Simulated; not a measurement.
TiCo$_{2}$: equilibrium cell

Method: plane-wave DFT with PAW (420 eV, 500 eV for r²SCAN). Each run relaxes cell and atoms to zero pressure from this start:

```cif
data_structure
_symmetry_space_group_name_H-M 'P 1'
_symmetry_Int_Tables_number 1
_cell_length_a 4.7404
_cell_length_b 4.7404
_cell_length_c 4.7404
_cell_angle_alpha 60.000
_cell_angle_beta 60.000
_cell_angle_gamma 60.000
_cell_volume 75.33
loop_
_atom_site_label
_atom_site_type_symbol
_atom_site_fract_x
_atom_site_fract_y
_atom_site_fract_z
_atom_site_occupancy
Ti1 Ti 0.50000 0.50000 0.50000 1
Ti2 Ti 0.75000 0.75000 0.75000 1
Co1 Co 0.12500 0.12500 0.12500 1
Co2 Co 0.62500 0.12500 0.12500 1
Co3 Co 0.12500 0.12500 0.62500 1
Co4 Co 0.12500 0.62500 0.12500 1
```

The Γ-centred k-mesh is 10×10×10. The occupation rule is Gaussian smearing, 0.1 eV, the list of starting moments (μB, in atom order) is -0.31 -0.31 0.82 0.82 0.82 0.82 and the check for lower electronic states after the SCF is on.

Lengths are those of the conventional cell, space group Fd-3m.

Order by relaxed volume, smallest first.
A. PBEsol
B. LDA
C. r2SCAN
D. PBE

B (11.37 Å³/atom), A (11.73 Å³/atom), D (12.29 Å³/atom), C (12.46 Å³/atom).

```tsv
functional	a (Å)	volume (Å³/atom)	gap on mesh (eV)
LDA	6.487	11.37	metal
PBEsol	6.553	11.73	metal
PBE	6.657	12.29	metal
r2SCAN	6.687	12.46	metal
```

Cost: 4 runs of about 14 core-minutes in all, on Oxide Virtual Turin-like Processor (Zen 5) (shared hosts).